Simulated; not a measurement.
# Strain response of MnN

All numbers below come from DFT PBEsol, scalar-relativistic, plane waves, PAW. Settings: 420 eV cutoff, 14×14×10 k-mesh, Gaussian smearing of 0.10 eV, no spin polarisation.

Starting point, cell and atoms relaxed:

```
CELL_PARAMETERS angstrom
2.10117 2.10117 0.00000
-2.10117 2.10117 0.00000
0.00000 0.00000 4.20235
ATOMIC_POSITIONS crystal
Mn 0.00000 0.00000 0.00000
Mn 0.50000 0.50000 0.50000
N 0.50000 0.00000 0.75000
N 0.00000 0.50000 0.25000
```

Deformation: uniaxial strain along c, with the lengths of a and b and the atoms relaxed and the angles held, all within the symmetry that the strain leaves. Energies are extrapolated to zero smearing.

```tsv
strain (%)	ΔE (meV/atom)	a (Å)	b (Å)	c (Å)
-3.0	3.8	3.009	3.009	4.076
-2.0	1.6	2.997	2.997	4.118
-1.0	0.4	2.984	2.984	4.160
+0.0	0.0	2.972	2.972	4.202
+1.0	0.4	2.959	2.959	4.244
+2.0	1.5	2.946	2.946	4.286
+3.0	3.2	2.933	2.933	4.328
```

What stiffness (1/V) d²E/dε² at zero strain does a cubic fit over all points give?

A cubic fit gives (1/V) d²E/dε² = 133 GPa at zero strain (Young's modulus along this axis, angles held).

How does the free axis a answer a small strain?

Between the innermost points its strain is -0.42 times the applied one.

Wall times with 4 atoms in the input, where recorded: PBEsol single point, 9.6 s; PBEsol cell relaxation (6 runs), 59 to 98 s each. They ran on one thread (processor not recorded). The times give a sense of scale, and aren't a controlled comparison. The program was a development build.
